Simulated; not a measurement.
Li₂Se: energy along a strain

Li₂Se, Fm-3m, a = 6.005 Å (as given, not relaxed at this level: 0.0 GPa). The program: PBE, PAW, 420 eV, Γ-centred 8×8×8 mesh on 3 atoms, Gaussian smearing 0.05 eV; no spin polarisation. Cell vectors (Å): 0.000 3.002 3.002; 3.002 0.000 3.002; 3.002 3.002 0.000. The cell is strained by x per cent times the pattern (0 0 1 0 0 0) in the order xx yy zz yz xz xy (engineering shears), with fractional coordinates held. y is the free energy over the start, V0 = 18.045 Å³/atom.

```tsv
x (%)	y (meV/atom)
-6.00	?
-4.50	8.06
-3.00	3.56
-1.50	0.90
0.00	0.00
1.50	0.79
3.00	3.21
4.50	7.19
5.25	9.74
6.00	12.66
```

Question: Fit y = c1 x + c2 x² + c3 x³ to the other rows, get the stiffness along the pattern, and predict the missing energy.

Answer: Least squares on the rows shown. y = −0.02880 x + 0.3765 x² − 0.003341 x³. The clamped-ion stiffness p·C·p = 2 × 3.765 eV × 160.2 / 18.045 Å³ = 67 GPa, which is C33 in these axes (C11 of the cubic crystal); c1 is there for the stress left in the start, which by itself gives a slope of -0.03 meV/atom per %. At x = -6.00 the fit asked for gives 14.45 meV/atom. The run gave 14.47 meV/atom, so the fit is 0.02 meV/atom too low, a small miss on the scale of the series.

Time and hardware: 10 of the runs behind this (PBE single point; inputs of 3 atoms) took 1.6 to 3.6 s of wall time each (median 2.7 s), on one thread of Arm Neoverse V1. Launch command: `dft run input.yaml --threads 1 --pin off --max-ram 2560MiB --backend cpu --events-out ev --progress --plain --runs-dir out`. The hosts were shared, and the program was a development build.
